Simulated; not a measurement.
**Ca₃MgSi₂O₈: gradients before and after relaxing the atoms**

Start: a refined structure from the COD, taken as it stands.

Space group C2/c (No. 15); a = 9.3440, b = 5.3080, c = 13.2900 Å, β = 92.07°.

```
site  Wyckoff  site symmetry       x       y       z
 Ca1       8f              1  0.6749  0.9800  0.5894
 Ca5       4e              2  0.5000  0.4291  0.7500
  Mg       4a             -1  0.0000  0.0000  0.0000
  Si       8f              1  0.6532  0.9788  0.8631
 O13       8f              1  0.5687  0.7137  0.8743
 O17       8f              1  0.8068  0.9592  0.9245
 O21       8f              1  0.5653  0.1894  0.9258
 O25       8f              1  0.6687  0.0863  0.7523
```

One atom of each set is listed; the run and its k-mesh use a cell of 28 atoms with edges of 5.37, 5.37, 13.29 Å.

The numbers come from a DFT calculation (PBE, plane waves and PAW, scalar-relativistic, 420 eV cutoff, Γ-centred 5×5×2 k-points, Fermi–Dirac smearing 0.02 eV).

The largest force at the start is 1.2 eV/Å. Relaxing the ions at fixed cell moves them by 0.116 Å at most (atom 23, O) and 0.068 Å rms.

```
site  moved (Å)                                                        first shell before                                                         first shell after  V_zz before (10²¹ V/m²)  η before
 Ca1      0.020                                    9 O at 2.24–2.89 Å; also 1 O at 3.27 Å                                    8 O at 2.23–2.82 Å; also 1 O at 3.00 Å                    -4.02      0.33
 Ca5      0.044                               4 O at 2.31–2.41 Å; also 4 O at 2.71–2.99 Å                                    6 O at 2.32–2.66 Å; also 2 O at 3.05 Å                     4.17      0.46
  Mg      0.000                                                        6 O at 2.03–2.14 Å                                                        6 O at 2.03–2.13 Å                     0.91      0.59
  Si      0.021                                                        4 O at 1.59–1.63 Å                                                        4 O at 1.62–1.66 Å                    -2.28      0.69
 O13      0.077  1 Si at 1.62 Å, 1 Mg at 2.14 Å, 1 Ca at 2.31 Å; also 2 Ca at 2.73–2.74 Å  1 Si at 1.64 Å, 1 Mg at 2.13 Å, 1 Ca at 2.32 Å; also 2 Ca at 2.65–2.82 Å                     3.76      0.44
 O17      0.102                                1 Si at 1.63 Å, 1 Mg at 2.04 Å, angle 170°           1 Si at 1.65 Å, 1 Mg at 2.04 Å, angle 175°; also 1 Ca at 2.50 Å                     3.60      0.24
 O21      0.116           1 Si at 1.63 Å, 1 Mg at 2.03 Å, angle 166°; also 1 Ca at 2.51 Å           1 Si at 1.66 Å, 1 Mg at 2.03 Å, angle 160°; also 1 Ca at 2.39 Å                     3.33      0.20
 O25      0.034                                       1 Si at 1.59 Å, 2 Ca at 2.24–2.41 Å                                       1 Si at 1.62 Å, 2 Ca at 2.23–2.36 Å                     3.59      0.03
```

Task: How do the gradients change?

Result: 

```tsv
site	V_zz after	η after	change of V_zz
Ca1	-3.99	0.53	+0.03
Ca5	4.31	0.44	+0.14
Mg	0.80	0.66	-0.11
Si	-2.22	0.73	+0.06
O13	4.28	0.35	+0.52
O17	4.06	0.28	+0.46
O21	4.03	0.12	+0.70
O25	4.31	0.06	+0.72
```

The largest change of V_zz is on O25, from 3.59 to 4.31. In per cent, |V_zz| changes by -1 to +3 on Ca, -12 on Mg, -3 on Si, +13 to +21 on O (all sites that start above 0.5). Where |V_zz| stays above 0.1, η moves most on Ca1, from 0.33 to 0.53.

Before: At this cell the principal stresses reach 6 GPa in size with PBE, which can matter for small gradients.

Timing: of two timed runs behind this (inputs of 28 atoms), the shorter took 70 s of wall time and the longer 3.9 min, on one thread of Arm Neoverse V2. Launch command: `dft run input.yaml --threads 1 --pin off --max-ram 3072MiB --backend cpu --events-out ev --progress --plain --runs-dir out`. The hosts were shared with other jobs. The program was a development build.
